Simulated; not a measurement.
Input file:

```yaml
crystal:
  lattice:
    - [1.8039384103, 1.0415043267, 6.4572460804]
    - [-1.8039384103, 1.0415043267, 6.4572460804]
    - [0.0, -2.0830086536, 6.4572460804]
  atoms:
    - { symbol: Li, position: [0.0, 0.0, 0.0] }
    - { symbol: Sc, position: [0.5, 0.5, 0.5] }
    - { symbol: S, position: [0.7722600338, 0.7722600338, 0.7722600338] }
    - { symbol: S, position: [0.2277399662, 0.2277399662, 0.2277399662] }
basis:
  ecutwfc: 500
kpoints:
  mp_grid: { grid: [9, 9, 9] }
hamiltonian:
  xc: r2scan
scf:
  occupations: { method: gaussian, width: 0.02 }
output:
  forces: true
  stress: true
  eigenvalues: true
```

Launched with
```bash
dft run input.yaml --threads 1 --pin off --max-ram 1331MiB --backend cpu --events-out ev --progress --plain --runs-dir out
```

These are results of DFT r2SCAN, scalar-relativistic, plane waves, PAW, not measurements.

Part of what the program printed, abridged:

```
Pseudopotentials: kind: paw
Pseudopotential: Li, paw, valence charge 3, recommended cutoff 500 eV (meta_gga)
Pseudopotential: Sc, paw, valence charge 11, recommended cutoff 500 eV (meta_gga)
Pseudopotential: S, paw, valence charge 6, recommended cutoff 500 eV (meta_gga)
Functional definition: r2SCAN
Crystal: 4 atoms, lattice volume = 72.792 Å³
Basis set: ecut = 500 eV, 1865 PW (Γ), FFT grids on a1−a3, a2−a3, a3, exchange–correlation on 108×108×200 points (64 copies of the dense FFT grid, shifted against one another)
Bands: 17, of which v1, the nominal top of the filled ones, is band 13 counted from 1 (12 counted from 0)
Symmetry: 12 space group operations
Space group: R-3m (ITA 166), of the structure as read, at distance tolerance 4.2e-5 Å
k-points: 85 of 729
Initial density: superposition of atomic densities (neutral atoms: chi_scale 0, normalization atom), corrected by the library's trained network
Initial wavefunctions: pseudopotential atomic-orbital guess
Functional: x = r2scan, c = r2scan; τ floored in thin density (d = 2e-4 eV/Å³)
SCF iter   1: F=—  HF=-4163.999861 eV  |F-HF|=—  |Δ(HF+E_count)|=         —  Δρ=7.56e-3  dr2=4.57e-2  dr2_τ=3.88e-2  ethr=1.77e-3  ⟨swp⟩=6.2  Hψ=7838  notcnv=0
SCF iter   2: F=—  HF=-4164.090307 eV  |F-HF|=—  |Δ(HF+E_count)|=   9.04e-2  Δρ=3.75e-3  dr2=1.95e-2  dr2_τ=1.44e-3  ethr=1.76e-4  ⟨swp⟩=3.0  Hψ=3877  notcnv=0
SCF iter   3: F=—  HF=-4164.086686 eV  |F-HF|=—  |Δ(HF+E_count)|=   3.62e-3  Δρ=2.06e-3  dr2=2.31e-3  dr2_τ=8.46e-5  ethr=7.49e-5  ⟨swp⟩=2.9  Hψ=2426  notcnv=0
SCF iter   4: F=—  HF=-4164.086617 eV  |F-HF|=—  |Δ(HF+E_count)|=   6.84e-5  Δρ=7.89e-4  dr2=2.41e-4  dr2_τ=2.57e-5  ethr=8.90e-6  ⟨swp⟩=2.0  Hψ=2188  notcnv=0
SCF iter   5: F=—  HF=-4164.086692 eV  |F-HF|=—  |Δ(HF+E_count)|=   7.49e-5  Δρ=8.32e-5  dr2=4.91e-6  dr2_τ=8.93e-7  ethr=9.28e-7  ⟨swp⟩=2.2  Hψ=2138  notcnv=0
SCF iter   6: F=—  HF=-4164.086694 eV  |F-HF|=—  |Δ(HF+E_count)|=   2.26e-6  Δρ=2.38e-5  dr2=3.02e-7  dr2_τ=3.91e-8  ethr=1.89e-8  ⟨swp⟩=2.0  Hψ=2061  notcnv=0
SCF iter   7: F=-4164.086695 eV  HF=-4164.086695 eV  |F-HF|=1.84e-8  |Δ(HF+E_count)|=   1.31e-7  Δρ=6.49e-6  dr2=3.98e-8  dr2_τ=2.61e-9  ethr=3.85e-10  ⟨swp⟩=6.0  Hψ=6362  notcnv=0
SCF 1 converged in 7 iterations: F = -4164.086695 eV  dr2 = 3.98e-8
SCF converged after 7 iterations
Free energy (F): -4164.086695 eV
Harris-Foulkes:  -4164.086695 eV  (|F-HF|=1.84e-8)
Internal energy: -4164.086695 eV  (E = F + TS)
E sigma→0 (E₀):  -4164.086695 eV
Fermi energy:    7.413188 eV
--- Per-component energies (eV) ---
  E_band       = -281.329998
  E_kinetic    = 509.543608
  E_local      = -1723.136676  (includes V_loc(G=0)·N_el)
  E_nonlocal   = 103.442742
  E_hartree    = 655.745572
  E_xc         = -300.756380
  E_vxc        = -354.684014  (∫ρ·V_xc dr)
  E_paw        = -2204.963323  (= ΣΔE_a)
  E_vpaw       = -147.373229  (= ΣTr[D̂ρ^β])
  E_aug_tail   = -0.000092  (compensation charges beyond the density's cutoff)
  E_vtau       = 19.384485  (kinetic-family band-sum trace: ∫τ·v_τ [+ j·A + Jᵃ·Aᵃ] dr)
  E_ewald      = -1203.504121
  E_core_change = -0.458025  (= ΣΔE_core)
  E_smearing   =  0.000000  (= −TS)
--- Forces (eV/Å), atoms counted from 1 ---
  atom   1  Li     0.00000000     0.00000000     0.00000000
  atom   2  Sc     0.00000000     0.00000000     0.00000000
  atom   3  S      0.00000000     0.00000000    -4.07348972
  atom   4  S      0.00000000     0.00000000     4.07348972
--- Stress (GPa, compression-positive) ---
       17.262467       0.000000       0.000000
        0.000000      17.262467       0.000000
        0.000000       0.000000      10.946619
  P = ⅓ Tr σ = 15.1572 GPa (151.572 kbar)
--- Band table (eV; the first three rows and the last of 85) ---
  k-point 0: bands = ["-43.9942", "-41.5156", "-21.7658", "-21.6739", "-21.6739", "-7.4773", "-5.6037", "1.6282", "3.3331", "3.3331", "5.5019", "6.2392", "6.2392", "9.0875", "9.0875", "9.8060", "11.3830"]
  k-point 1: bands = ["-43.9922", "-41.5154", "-21.7601", "-21.7007", "-21.6792", "-7.3325", "-5.6190", "1.7826", "3.0106", "3.4056", "5.4963", "5.8340", "5.9394", "9.2038", "9.4467", "9.9042", "11.4781"]
  k-point 2: bands = ["-43.9873", "-41.5150", "-21.7687", "-21.7445", "-21.6927", "-6.9423", "-5.6613", "2.1727", "2.5643", "3.5906", "4.1584", "5.3847", "5.9933", "9.1733", "10.0612", "10.2216", "11.0265"]
  k-point 84: bands = ["-43.9922", "-41.5154", "-21.7601", "-21.7007", "-21.6792", "-7.2859", "-5.7130", "2.4155", "2.8560", "3.4160", "4.9088", "5.4797", "5.9095", "9.0985", "9.4473", "10.5932", "11.4454"]
```

The run converged.

Timing: the r2SCAN single point behind this (4 atoms in its input) took 17 s of wall time on one thread (processor not recorded). The program was a development build.
